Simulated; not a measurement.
CuO:

```
Cu O
1.0
     0.18960   -2.17229   -2.04314
    -2.01972    0.10630   -1.95984
     2.38320    2.28584   -4.38944
Cu O
2 2
Cartesian
  0.1715 0.1749 -4.1029
  -1.7484 -1.9559 -4.0297
  0.4097 0.0276 -6.3425
  0.1667 0.0172 -2.1166
```

The cell comes from a database or a generator and needn't be the stable form of this composition.

- Program: an electronic-structure code
- Task: relaxation of cell and atoms
- Functional: RPBE
- Dispersion: D3(BJ)
- Potentials or basis: built-in PAW
- Cutoff: 420 eV (not typed: the program's choice for these potentials)
- k mesh: 10 × 10 × 5
- Occupations: fermi-dirac, width 0.05 eV
- Spin: no spin polarisation

At the start: volume 10.03 Å³/atom.

Problem. Where does the relaxation end?

Solution. It ends after 15 steps and the volume is 8.84 Å³/atom (-11.8 %); space group C2/c (No. 15, to 0.05 Å).

Step by step:
```
step  energy change (eV)  largest force (eV/Å)  volume (Å³)
   1              0.0000                1.6334        40.12
   2             -0.6606                1.2365        36.79
   3             -0.9394                0.4092        35.15
   4             -0.9686                0.1464        34.27
   5             -0.9815                0.0973        34.58
   6             -0.9882                0.0967        34.77
   7             -0.9954                0.0443        35.22
   8             -0.9994                0.1097        34.78
   9             -1.0064                0.0265        35.29
  10             -1.0066                0.0141        35.42
  11             -1.0066                0.0028        35.47
  12             -0.9959                0.0043        35.47
  13             -0.9967                0.0023        35.35
  14             -0.9966                0.0004        35.37
  15             -0.9962                0.0002        35.37
```

Final structure:
```yaml
crystal:
  lattice:
    - [0.04964, -2.08975, -1.94802]
    - [-2.08581, 0.04437, -1.95155]
    - [2.16005, 2.15470, -3.99544]
  atoms:
    - { symbol: Cu, position: [0.49999, 0.50000, 0.50000] }
    - { symbol: Cu, position: [0.00000, 0.00000, 0.00000] }
    - { symbol: O, position: [0.65772, 0.84218, 0.75001] }
    - { symbol: O, position: [0.34228, 0.15782, 0.24999] }
```

Caveat: the plane-wave basis is chosen anew once the cell has moved, so the energies of steps on either side of that aren't comparable; the pressure holds a Pulay correction of +0.7 GPa for the finite cutoff; the run has no spin polarisation; pairwise dispersion overbinds metals, which lowers pressure and volume; the PAW data sets come from PBE, with cores solved anew for the run's functional, which leaves a small shift of forces and pressure.

Timing: the RPBE+D3(BJ) cell relaxation behind this (4 atoms in its input) took 3.8 min on 2 threads of Arm Neoverse V2, with a peak memory of 0.5 GiB. The command was `dft run input.yaml --threads 2 --pin off --max-ram 5632MiB --backend cpu --events-out ev --progress --plain --runs-dir out`. The host was shared, and the program was a development build.
